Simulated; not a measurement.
**Ti2Pd under changes of volume**

One of the cells (15.999 Å³/atom); the others are scaled copies at fixed shape and fractional positions:

```xyz
3
Lattice="-1.5450 1.5450 5.0270 1.5450 -1.5450 5.0270 1.5450 1.5450 -5.0270" Properties=species:S:1:pos:R:3 pbc="T T T"
Pd    0.0000    0.0000    0.0000
Ti    0.0000    0.0000    6.6356
Ti    0.0000    0.0000    3.4184
```

* Program: an electronic-structure code
* Functional: PBE
* Potentials or basis: built-in PAW
* Cutoff: 420 eV (not typed: the program's choice for these potentials)
* k mesh: 12 × 12 × 12
* Occupations: fermi-dirac, width 0.05 eV
* Spin: no spin polarisation

```csv
volume (Å³/atom),energy over the lowest point (meV/atom),pressure (GPa),largest force (eV/Å)
15.039,48.38,13.4,0.959
15.359,25.66,9.4,0.876
15.679,?,?,?
15.999,2.18,2.6,0.734
16.319,0.00,-0.3,0.673
16.639,3.35,-2.9,0.618
16.959,11.69,-5.3,0.568
```

What does the run at 15.679 Å³/atom give?

Energy over the lowest point 10.51 meV/atom; pressure 5.8 GPa; largest force 0.801 eV/Å.

Worked out: A Birch-Murnaghan fit of order 3 (a polynomial in V^(-2/3)) to the other rows has its minimum at 16.28 Å³/atom with B0 = V·E''(V) = 143 GPa and B' = 4.3 at fixed shape and positions, which overstates the stiffness. It gives 10.51 meV/atom at 15.679 Å³/atom, against the run's 10.51, and -dE/dV = 5.8 GPa, against 5.8.

Energies are extrapolated to zero smearing.

Cost: 7 timed runs behind this (PBE single point; inputs of 3 atoms) took 4.9 to 8.7 s of wall time each (median 5.5 s), on one thread of Intel Xeon at 2.3 GHz. Launch command: `dft run input.yaml --threads 1 --pin off --max-ram 3584MiB --backend cpu --events-out ev --progress --plain --runs-dir out`. The hosts were shared with other jobs. The program was a development build.
